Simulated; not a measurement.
**SnS: relaxation of cell and atoms with PBE**

The system is SnS.

```
Sn S
1.0
     0.00000    3.26514    3.26514
     3.26514    0.00000    3.26514
     3.26514    3.26514    0.00000
Sn S
1 1
Direct
  0.00000 0.00000 0.00000
  0.25000 0.25000 0.25000
```

Measurements of this composition are mostly on another form, of space group No. 62.

```json
{
  "Program": "unnamed code",
  "Task": "relaxation of cell and atoms",
  "Functional": "PBE",
  "Potentials or basis": "built-in PAW",
  "Cutoff": "420 eV (not typed: the program's choice for these potentials)",
  "k mesh": "7 × 7 × 7",
  "Occupations": "fermi-dirac, width 0.05 eV",
  "Spin": "no spin polarisation",
  "Target pressure": "5 GPa",
  "Target pressure (GPa)": "5"
}
```

| Item | Value |
| --- | --- |
| Relaxed volume | 30.87 Å³/atom |
| Relaxed cell | a = 4.436 Å, b = 4.436 Å, c = 4.436 Å, α = 60.00°, β = 60.00°, γ = 60.00° |
| Space group after relaxing (to 0.05 Å) | F-43m (No. 216) |
| Energy change on relaxing (the enthalpy is what falls) | +55.9 meV/atom |
| Ionic steps | 5 |
| Pressure after relaxing | 5.0 GPa |
| Band gap on the k mesh | none (metal or under the smearing width) |

The path:
```csv
step,energy change (eV),largest force (eV/Å),volume (Å³)
1,0.0000,0.0000,69.62
2,0.1778,0.0000,59.88
3,0.1030,0.0000,61.99
4,0.1109,0.0000,61.73
5,0.1118,0.0000,61.73
```

Final structure:
```
Sn S
1.0
     0.00000    3.13688    3.13688
     3.13688    0.00000    3.13688
     3.13688    3.13688    0.00000
Sn S
1 1
Direct
  0.00000 0.00000 0.00000
  0.25000 0.25000 0.25000
```

Levels at points of the mesh, in eV from the Fermi level:
| k point | band 6 | band 7 | band 8 | band 9 | band 10 | band 11 | band 12 | band 13 | band 14 |
| --- | --- | --- | --- | --- | --- | --- | --- | --- | --- |
| (0.00, 0.00, 0.00) | -13.78 | -4.71 | -2.82 | -2.82 | -2.82 | 1.74 | 1.74 | 1.74 | 5.62 |

It took 7.2 s on 2 threads of Arm Neoverse V1, with other jobs on the host, peak memory 0.34 GiB.

Caveat: the plane-wave basis is chosen anew once the cell has moved, so the energies of steps on either side of that aren't comparable.
